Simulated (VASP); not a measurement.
TiSi:

```xyz
2
Lattice="3.7989 0.0000 0.0000 0.0000 1.8067 2.1395 0.0000 -1.8067 2.1395" Properties=species:S:1:pos:R:3 pbc="T T T"
Ti    0.0000    0.0000    0.1919
Si    1.8995    0.0000    2.3819
```

The cell comes from a database or a generator and needn't be the stable form of this composition.

* Program: VASP 6.6.1
* Task: single point
* Functional: PBE
* Potentials or basis: VASP PAW PBE potentials, release 64 (Ti_sv, Si)
* Cutoff: 520 eV
* k mesh: 7 × 10 × 10
* Occupations: fermi-dirac, width 0.05 eV
* Spin: no spin polarisation

On this cell: pressure -0.2 GPa; largest force 0.045 eV/Å; band gap on the k mesh none (metal or under the smearing width).

The same run follows on a disturbed copy (atoms moved at random, drawn with an rms of 0.05 Å):

```
Ti Si
1.0
     3.79895    0.00000    0.00000
     0.00000    1.80670    2.13948
     0.00000   -1.80670    2.13948
Ti Si
1 1
Direct
  0.00184 0.04529 0.05944
  0.50296 0.55585 0.56563
```

Q: What does the disturbed cell give?

A: The energy (extrapolated to zero smearing) moves by -0.1 meV/atom; pressure -0.2 GPa; largest force 0.069 eV/Å; band gap on the k mesh none (metal or under the smearing width).

Forces on the atoms (eV/Å):
```
Ti   0.036  0.050  0.032
Si  -0.036 -0.050 -0.032
```

Stress tensor (GPa, compression positive):
```
 0.49  0.01  0.01
 0.01  0.17  0.00
 0.01  0.00 -1.29
```

Of two timed runs behind this (PBE single point; inputs of 2 atoms), the shorter took 20 s of wall time and the longer 77 s, on one MPI rank of Intel Xeon 6975P-C (Granite Rapids). Launch command: `mpirun -np 1 vasp_std > vasp.out`. The hosts were shared, so the times are rough.
